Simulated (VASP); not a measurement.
Runs of VASP 6.6.1 on SiO2. It takes space group P4_2/mnm (No. 136, tetragonal). The conventional cell has a = 4.233 Å, b = 4.233 Å, c = 2.693 Å, α = 90.00°, β = 90.00°, γ = 90.00°. Si (site symmetry mmm) is surrounded by 6 O at 1.78 to 1.84 Å. O (site symmetry m2m) is surrounded by 3 Si at 1.78 to 1.84 Å. The cell comes from a database or a generator and needn't be the stable form of this composition.

```tsv
task	level	potentials or basis	cell	k mesh	cutoff (eV)	smearing	ladder	GW scheme	GW iterations	cutoff of the response function	frequency points	gap on the mesh (eV)	pressure (GPa)	relaxed volume (Å³/atom)	largest force (eV/Å)
band structure	PBEsol	VASP PAW PBE potentials, release 64 (Si, O)	as given	6 × 6 × 10	520	gaussian 0.02 eV	free	-	-	-	-	4.99	-6.0	-	-
single point	PBE	VASP PAW PBE potentials, release 64 (Si, O)	as given	6 × 6 × 10	520	fermi-dirac 0.05 eV	-	-	-	-	-	(c)	0.0	-	0.01
relaxation of cell and atoms	LDA	VASP PAW LDA potentials, release 64 (Si, O)	relaxed	6 × 6 × 8	600	gaussian 0.02 eV	gaps	-	-	-	-	5.78	-0.1	(a)	0.01
relaxation of cell and atoms	r2SCAN	VASP PAW PBE potentials, release 64 (Si, O)	relaxed	6 × 6 × 8	600	gaussian 0.02 eV	gaps	-	-	-	-	6.50	-0.1	(b)	-
relaxation of cell and atoms	PBE+D3(BJ)	VASP PAW PBE potentials, release 64 (Si, O)	relaxed	6 × 6 × 8	600	gaussian 0.02 eV	gaps	-	-	-	-	5.30	0.0	7.89	-
dielectric tensor	LDA	VASP PAW LDA potentials, release 64 (Si, O)	as given	6 × 6 × 10	520	gaussian 0.02 eV	free	-	-	-	-	5.01	-	-	-
```

Alike in all rows: no spin polarisation.

Problem. Estimate the missing entries.

Solution. (a) 7.67; (b) 7.79; (c) 5.02.

Caveats: the PAW data sets were made with another functional, which shifts forces and pressure a little (some runs).

A k mesh can miss the band edges.

Not every run made on this cell is shown here.

Cost: 6 timed runs behind this (inputs of 6 atoms) took 38 s to 3.6 min of wall time each (median 60 s), on 1 to 4 MPI ranks of various AMD EPYC and Intel Xeon processors. For example: PBE single point, 38 s on one MPI rank; LDA cell relaxation, 40 s on 2 MPI ranks; PBEsol band structure, 46 s on 2 MPI ranks; PBE+D3(BJ) cell relaxation, 2 min on 2 MPI ranks; r2SCAN cell relaxation, 3.6 min on 2 MPI ranks. Launch command of the longest: `mpirun -np 2 vasp_std > vasp.out`. This isn't a like-for-like benchmark. The hosts were shared, so the times are rough.
